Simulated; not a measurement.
A plane-wave DFT run (scalar-relativistic PAW potentials unless the input names others): input and command.

```yaml
crystal:
  lattice:
    - [4.053484524, 0.0, 0.0]
    - [0.0, 4.053484524, 0.0]
    - [0.0, 0.0, 4.053484524]
  atoms:
    - { symbol: Te, position: [0.5, 0.5, 0.5] }
    - { symbol: Pb, position: [0.0, 0.0, 0.0] }
basis:
  ecutwfc: 420
kpoints:
  mp_grid: { grid: [10, 10, 10] }
hamiltonian:
  xc: pbe
  dispersion: d3bj
  hubbard: { sites: [{ species: Te, l: f, u_eff: 30.0 }] }
scf:
  occupations: { method: gaussian, width: 0.1 }
  max_iter: 80
output:
  forces: true
  eigenvalues: true
  stress: true
```

```bash
dft run input.yaml --threads 1 --pin off --max-ram 2560MiB --backend cpu --events-out ev --progress --plain --runs-dir out
```

**Question.** What will the program do with this input?

**Answer.** The program refuses it, because of a U on a shell that isn't there (hamiltonian.hubbard: not typed → {"sites": [{"species": "Te", "l": "f", "u_eff": 30.0}]}). Without that key it is accepted.

Abridged log:
```
Error: inconsistent input (hamiltonian.hubbard.sites[].l, hamiltonian.hubbard.sites[].shell): the file of Te doesn't list 4f, and it can't be added: PBE doesn't bind the shell 4f of the free atom, whose level lies at +1.11 eV. Type an atom or ion with it (hamiltonian.pseudopotentials.projection_atoms), take another file or name another shell
```